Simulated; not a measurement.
## Mn under changes of volume

One of the cells (10.754 Å³/atom); the others are scaled copies at fixed shape and fractional positions:

```xyz
2
Lattice="2.4836 0.0000 0.0000 -1.2418 2.1509 0.0000 0.0000 0.0000 4.0262" Properties=species:S:1:pos:R:3 pbc="T T T"
Mn    0.0000    1.4339    1.0065
Mn    1.2418    0.7170    3.0196
```

This isn't the form of Mn at room conditions, which is a 58-atom cubic cell.

* Program: an electronic-structure code
* Functional: r2SCAN
* Potentials or basis: all-electron LAPW, scalar-relativistic
* Cutoff: 307 eV (chosen from the basis error)
* Basis error allowed: 0.001 eV/atom
* k mesh: 12 × 12 × 7
* Occupations: fermi-dirac, width 0.05 eV
* Spin: collinear spin, ferromagnetic start
* Starting moments: [4.0, 4.0] μB

| volume (Å³/atom) | energy over the lowest point (meV/atom) | pressure (GPa) |
| --- | --- | --- |
| 10.109 | 86.39 | 22.6 |
| 10.324 | 60.33 | 16.8 |
| 10.539 | 41.75 | 12.1 |
| 10.754 | 28.73 | 10.1 |
| 10.969 | ? | ? |
| 11.184 | 0.00 | 8.6 |

Q: What does the run at 10.969 Å³/atom give?

A: Energy over the lowest point 13.68 meV/atom; pressure 11.5 GPa.

Worked out: A Birch-Murnaghan fit of order 3 (a polynomial in V^(-2/3)) to the other rows has no minimum within the range. It gives 15.45 meV/atom at 10.969 Å³/atom, against the run's 13.68, and -dE/dV = 10.3 GPa, against 11.5.

Energies are extrapolated to zero smearing.

Caveats: the starting moments weren't kept.

Time and hardware: 6 timed runs behind this (r2SCAN single point; inputs of 2 atoms) took 3.8 to 6.5 min of wall time each (median 3.9 min), on 2 threads of Arm Neoverse V1. Launch command: `dft run input.yaml --threads 2 --pin off --max-ram 6144MiB --backend cpu --events-out ev --progress --plain --runs-dir out`. The hosts were shared, so the times are rough. The program was a development build.
